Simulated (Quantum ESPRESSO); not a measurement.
# AlAs (F-43m) in Quantum ESPRESSO: settings compared, part 2 of 2

Quantum ESPRESSO 7.5.

## (3) Phonons, vdW-DF-cx

File pw.in:

```
&CONTROL
  calculation = 'scf'
  prefix = 'pwscf'
  outdir = './tmp'
  pseudo_dir = './pseudo'
  tprnfor = .true.
  tstress = .true.
  disk_io = 'low'
/
&SYSTEM
  ibrav = 0
  nat = 2
  ntyp = 2
  ecutwfc = 84
  nbnd = 15
  input_dft = 'vdw-df-cx'
  occupations = 'smearing'
  smearing = 'fd'
  degauss = 0.00367493
/
&ELECTRONS
  conv_thr = 4d-10
  electron_maxstep = 120
  mixing_beta = 0.5
/
ATOMIC_SPECIES
As    74.9216 As.upf
Al    26.9815 Al.upf
CELL_PARAMETERS angstrom
   0.0000000000    2.8304000000    2.8304000000
   2.8304000000    0.0000000000    2.8304000000
   2.8304000000    2.8304000000    0.0000000000
ATOMIC_POSITIONS crystal
As     0.7500000000    0.7500000000    0.7500000000
Al     0.0000000000    0.0000000000    0.0000000000
K_POINTS automatic
6 6 6 1 1 1
```

File relax.in:

```
&CONTROL
  calculation = 'vc-relax'
  prefix = 'pwscf'
  outdir = './tmp'
  pseudo_dir = './pseudo'
  tprnfor = .true.
  tstress = .true.
  disk_io = 'low'
  nstep = 40
  forc_conv_thr = 0.0001
  etot_conv_thr = 1d-06
/
&SYSTEM
  ibrav = 0
  nat = 2
  ntyp = 2
  ecutwfc = 84
  nbnd = 15
  input_dft = 'vdw-df-cx'
  occupations = 'smearing'
  smearing = 'fd'
  degauss = 0.00367493
/
&ELECTRONS
  conv_thr = 4d-10
  electron_maxstep = 120
  mixing_beta = 0.5
/
&IONS
  ion_dynamics = 'bfgs'
/
&CELL
  cell_dynamics = 'bfgs'
  press = 0
  press_conv_thr = 0.2
/
ATOMIC_SPECIES
As    74.9216 As.upf
Al    26.9815 Al.upf
CELL_PARAMETERS angstrom
   0.0000000000    2.8304000000    2.8304000000
   2.8304000000    0.0000000000    2.8304000000
   2.8304000000    2.8304000000    0.0000000000
ATOMIC_POSITIONS crystal
As     0.7500000000    0.7500000000    0.7500000000
Al     0.0000000000    0.0000000000    0.0000000000
K_POINTS automatic
6 6 6 1 1 1
```

File scf2.in:

```
&CONTROL
  calculation = 'scf'
  prefix = 'pwscf'
  outdir = './tmp'
  pseudo_dir = './pseudo'
  tprnfor = .true.
  tstress = .true.
  disk_io = 'low'
/
&SYSTEM
  ibrav = 0
  nat = 2
  ntyp = 2
  ecutwfc = 84
  nbnd = 15
  input_dft = 'vdw-df-cx'
  occupations = 'fixed'
/
&ELECTRONS
  conv_thr = 1d-13
  electron_maxstep = 120
  mixing_beta = 0.5
  startingpot = 'file'
  startingwfc = 'file'
/
ATOMIC_SPECIES
As    74.9216 As.upf
Al    26.9815 Al.upf
CELL_PARAMETERS angstrom
   0.0000000000    2.8404450547    2.8404450547
   2.8404450547    0.0000000000    2.8404450547
   2.8404450547    2.8404450547    0.0000000000
ATOMIC_POSITIONS crystal
As     0.7500000000    0.7500000000    0.7500000000
Al     0.0000000000    0.0000000000    0.0000000000
K_POINTS automatic
6 6 6 1 1 1
```

File ph.in:

```
phonons of AlAs
&INPUTPH
  prefix = 'pwscf'
  outdir = './tmp'
  tr2_ph = 1d-16
  fildyn = 'dyn'
  niter_ph = 60
  alpha_mix(1) = 0.7
  epsil = .true.
/
0.0000000000 0.0000000000 0.0000000000
```

File dynmat.in:

```
&INPUT
  fildyn = 'dyn'
  asr = 'crystal'
  lperm = .true.
  filout = 'dynmat.disp'
  fileig = 'dynmat.eig'
/
```

File dynmat_lo.in:

```
&INPUT
  fildyn = 'dyn'
  asr = 'crystal'
  filout = 'dynmat_lo.disp'
  fileig = 'dynmat_lo.eig'
  q(1) = 0
  q(2) = 0
  q(3) = 1
/
```

Potentials or basis: PseudoDojo 0.4.1 SR PBE standard.

Started as:

```sh
> OMP_NUM_THREADS=1 pw.x -in pw.in > pw.out
> OMP_NUM_THREADS=1 pw.x -in relax.in > relax.out
> OMP_NUM_THREADS=1 pw.x -in scf2.in > scf2.out
> OMP_NUM_THREADS=1 ph.x -in ph.in > ph.out
> OMP_NUM_THREADS=1 dynmat.x -in dynmat.in > dynmat.out
> OMP_NUM_THREADS=1 dynmat.x -in dynmat_lo.in > dynmat_lo.out
```

pw.out:

```text
This program is part of the open-source Quantum ESPRESSO suite
     for quantum simulation of materials; please cite
         "P. Giannozzi et al., J. Phys.:Condens. Matter 21 395502 (2009);
         "P. Giannozzi et al., J. Phys.:Condens. Matter 29 465901 (2017);
         "P. Giannozzi et al., J. Chem. Phys. 152 154105 (2020);
     in publications or presentations arising from this work. More details at

     IMPORTANT: XC functional enforced from input :
     Exchange-correlation= VDW-DF-CX
                           (   1   4  27   0   1   0   0)
     Any further DFT definition will be discarded
     Please, verify this is what you really want

     Message from routine setup:
     using ibrav=0 with symmetry is DISCOURAGED, use correct ibrav instead

     G-vector sticks info
     --------------------
     sticks:   dense  smooth     PW     G-vecs:    dense   smooth      PW
     Sum        1333    1333    385                31879    31879    5065

     Using Slab Decomposition

     bravais-lattice index     =            0
     lattice parameter (alat)  =       7.5642  a.u.
     unit-cell volume          =     306.0343 (a.u.)^3
     number of atoms/cell      =            2
     number of atomic types    =            2
     number of electrons       =        18.00
     number of Kohn-Sham states=           15
     kinetic-energy cutoff     =      84.0000  Ry
     charge density cutoff     =     336.0000  Ry
     scf convergence threshold =      4.0E-10
     mixing beta               =       0.5000
     number of iterations used =            8  plain     mixing
     Exchange-correlation= VDW-DF-CX
                           (   1   4  27   0   1   0   0)

     celldm(1)=   7.564177  celldm(2)=   0.000000  celldm(3)=   0.000000
     celldm(4)=   0.000000  celldm(5)=   0.000000  celldm(6)=   0.000000

     crystal axes: (cart. coord. in units of alat)
               a(1) = (   0.000000   0.707107   0.707107 )
               a(2) = (   0.707107   0.000000   0.707107 )
               a(3) = (   0.707107   0.707107   0.000000 )

     reciprocal axes: (cart. coord. in units 2 pi/alat)
               b(1) = ( -0.707107  0.707107  0.707107 )
               b(2) = (  0.707107 -0.707107  0.707107 )
               b(3) = (  0.707107  0.707107 -0.707107 )

[... 89 lines left out ...]

     %%%%%%%%%%%%%%%%%%%%%%%%%%%%%%%%%%%%%%%%%%%%%%%%%%%%%%%%%%%%%%%%%%%%%%%%
     %                                                                      %
     %  vdW-DF NEWS:                                                        %
     %                                                                      %
     %  * vdW-DF3 is now available. DOI: 10.1021/acs.jctc.0c00471           %
     %    use with input_dft = 'vdW-DF3-opt1' or 'vdW-DF3-opt2'             %
     %                                                                      %
     %  * Unscreened and range-separated hybrid vdW-DF-cx functionals       %
     %    DOI: 10.1063/1.4986522 and 10.1088/1361-648X/ac2ad2               %
     %    use with input_dft = 'vdW-DF-cx0'    and 'vdW-DF-ahcx'            %
     %  * Unscreened and range-separated hybrid vdW-DF2-b86r functionals    %
     %    DOI: 10.1063/1.4986522 and DOI: 10.1103/PhysRevX.12.041003        %
     %    use with input_dft = 'vdW-DF2-br0' and 'vdW-DF2-ahbr'             %
     %                                                                      %
     %%%%%%%%%%%%%%%%%%%%%%%%%%%%%%%%%%%%%%%%%%%%%%%%%%%%%%%%%%%%%%%%%%%%%%%%

     Starting wfcs are   13 randomized atomic wfcs +    2 random wfcs

     Self-consistent Calculation

     iteration #  1     ecut=    84.00 Ry     beta= 0.50
     Davidson diagonalization with overlap
     ethr =  1.00E-02,  avg # of iterations =  7.6

     Threshold (ethr) on eigenvalues was too large:
     Diagonalizing with lowered threshold

     Davidson diagonalization with overlap
     ethr =  4.04E-04,  avg # of iterations =  1.7

     total energy              =    -216.39121339 Ry
     estimated scf accuracy    <       0.07353564 Ry
[... 57 lines left out ...]
     iteration # 10     ecut=    84.00 Ry     beta= 0.50
     Davidson diagonalization with overlap
     ethr =  4.24E-12,  avg # of iterations =  1.3

     End of self-consistent calculation

          k = 0.0589 0.0589 0.0589 (  3927 PWs)   bands (ev):

   -27.7609 -27.7609 -27.7609 -27.7487 -27.7487  -5.4130   5.6213   6.3255
     6.3255   8.9603  10.8675  10.8996  10.8996  15.1466  15.1466
[... 73 lines left out ...]
   -27.7617 -27.7590 -27.7590 -27.7492 -27.7478  -3.5915   1.1324   3.9989
     4.3114   8.0907   9.0873  16.0025  16.0974  17.5137  18.4878

          k =-0.5303 0.1768-0.0589 (  3992 PWs)   bands (ev):

   -27.7612 -27.7596 -27.7593 -27.7490 -27.7480  -3.8800   1.5924   3.8068
     4.4766   9.0939  10.4133  12.9306  14.8011  16.7184  17.8401

          k =-0.4125 0.0589 0.0589 (  3992 PWs)   bands (ev):
[... 51 lines left out ...]
   -27.7605 -27.7600 -27.7598 -27.7486 -27.7484  -3.9357   1.0990   4.1260
     5.2988   9.4987  11.1904  12.0270  14.5633  15.8369  16.2759

     the Fermi energy is     7.2014 ev

!    total energy              =    -216.39796766 Ry
     estimated scf accuracy    <          8.3E-11 Ry
     smearing contrib. (-TS)   =      -0.00000000 Ry
     internal energy E=F+TS    =    -216.39796766 Ry

     The total energy is F=E-TS. E is the sum of the following terms:
     one-electron contribution =    -134.95968871 Ry
     hartree contribution      =      74.81064709 Ry
     xc contribution           =     -49.21020000 Ry
     ewald contribution        =    -107.03872604 Ry

     convergence has been achieved in  10 iterations

     Forces acting on atoms (cartesian axes, Ry/au):

     atom    1 type  1   force =     0.00000000    0.00000000    0.00000000
     atom    2 type  2   force =     0.00000000    0.00000000    0.00000000

     Total force =     0.000000     Total SCF correction =     0.000000

     Computing stress (Cartesian axis) and pressure

          total   stress  (Ry/bohr**3)                   (kbar)     P=        7.81
   0.00005307  -0.00000000   0.00000000            7.81       -0.00        0.00
  -0.00000000   0.00005307   0.00000000           -0.00        7.81        0.00
   0.00000000   0.00000000   0.00005307            0.00        0.00        7.81

=------------------------------------------------------------------------------=
   JOB DONE.
=------------------------------------------------------------------------------=
```

relax.out:

```text
This program is part of the open-source Quantum ESPRESSO suite
     for quantum simulation of materials; please cite
         "P. Giannozzi et al., J. Phys.:Condens. Matter 21 395502 (2009);
         "P. Giannozzi et al., J. Phys.:Condens. Matter 29 465901 (2017);
         "P. Giannozzi et al., J. Chem. Phys. 152 154105 (2020);
[... 1736 lines left out ...]
   0.00000000   0.00000041   0.00000000            0.00        0.06        0.00
  -0.00000000   0.00000000   0.00000041           -0.00        0.00        0.06

=------------------------------------------------------------------------------=
   JOB DONE.
=------------------------------------------------------------------------------=
```

scf2.out:

```text
This program is part of the open-source Quantum ESPRESSO suite
     for quantum simulation of materials; please cite
         "P. Giannozzi et al., J. Phys.:Condens. Matter 21 395502 (2009);
         "P. Giannozzi et al., J. Phys.:Condens. Matter 29 465901 (2017);
         "P. Giannozzi et al., J. Chem. Phys. 152 154105 (2020);
[... 337 lines left out ...]
   0.00000000   0.00000043  -0.00000000            0.00        0.06       -0.00
  -0.00000000  -0.00000000   0.00000043           -0.00       -0.00        0.06

=------------------------------------------------------------------------------=
   JOB DONE.
=------------------------------------------------------------------------------=
```

Hardware: 1 thread of Arm Neoverse V1, shared host.

Results:

- Free energy: -2944.2455 eV
- Relaxed volume: 22.92 Å³/atom
- Relaxed cell: a = 4.017 Å, b = 4.017 Å, c = 4.017 Å, α = 60.00°, β = 60.00°, γ = 60.00°
- Space group after relaxing (to 0.05 Å): F-43m (No. 216)
- Pressure after relaxing: 0.0 GPa
- Electronic dielectric tensor (diagonal): 9.27
- Born charges (mean of the diagonal): As -2.16; Al +2.16 e
- Highest phonon frequency at Γ, LO-TO splitting left out: 353 cm⁻¹
- Static dielectric tensor (diagonal): 11.29

The path:
```csv
step,energy change (eV),largest force (eV/Å),pressure (GPa),volume (Å³)
1,0.0000,0.0000,0.78,45.35
2,-0.0007,0.0000,0.49,45.53
3,-0.0011,0.0000,0.17,45.73
4,-0.0012,0.0000,0.00,45.83
5,-0.0012,0.0000,0.00,45.83
```

Final structure:
```yaml
crystal:
  lattice:
    - [0.00000, 2.84045, 2.84045]
    - [2.84045, 0.00000, 2.84045]
    - [2.84045, 2.84045, 0.00000]
  atoms:
    - { symbol: As, position: [0.75000, 0.75000, 0.75000] }
    - { symbol: Al, position: [0.00000, 0.00000, 0.00000] }
```

Phonon frequencies in cm⁻¹ (negative: imaginary):
```csv
q point,frequencies
"(0.000, 0.000, 0.000)",-6 -6 -6 353 353 353
```

Electronic dielectric tensor:
```
9.27 0.00 0.00
0.00 9.27 0.00
0.00 0.00 9.27
```

Born effective charge tensors (e):
atom 1, As
```
-2.16  0.00  0.00
 0.00 -2.16  0.00
 0.00  0.00 -2.16
```
atom 2, Al
```
2.16 0.00 0.00
0.00 2.16 0.00
0.00 0.00 2.16
```

Optical modes at Γ, degenerate ones joined, polar ones without the macroscopic field:
```tsv
cm⁻¹	components	symmetry	active in	IR intensity, summed ((D/Å)²/amu)
353	3	T2	IR and Raman	16.27
```

Zone-centre frequencies without and with the macroscopic field along z (cm⁻¹):
```
                optical modes in rising order
       without                    353 353 353
with the field                    353 353 390
```

Static dielectric tensor, electrons and zone-centre modes:
```
11.29  0.00  0.00
 0.00 11.29  0.00
 0.00  0.00 11.29
```

Caveat: the potentials were made for another functional, which shifts forces and pressure.

## (4) Comparison with measurements

Step 2. Measured high-frequency dielectric constant of AlAs: 8.16 (a printed reference work, textbook). This calculation gives 8.72 (+6.9 %).

Step 3. Against the measured high-frequency dielectric constant of AlAs, 8.16 (a printed reference work, textbook), the calculated 9.27 is off by +13.6 %.
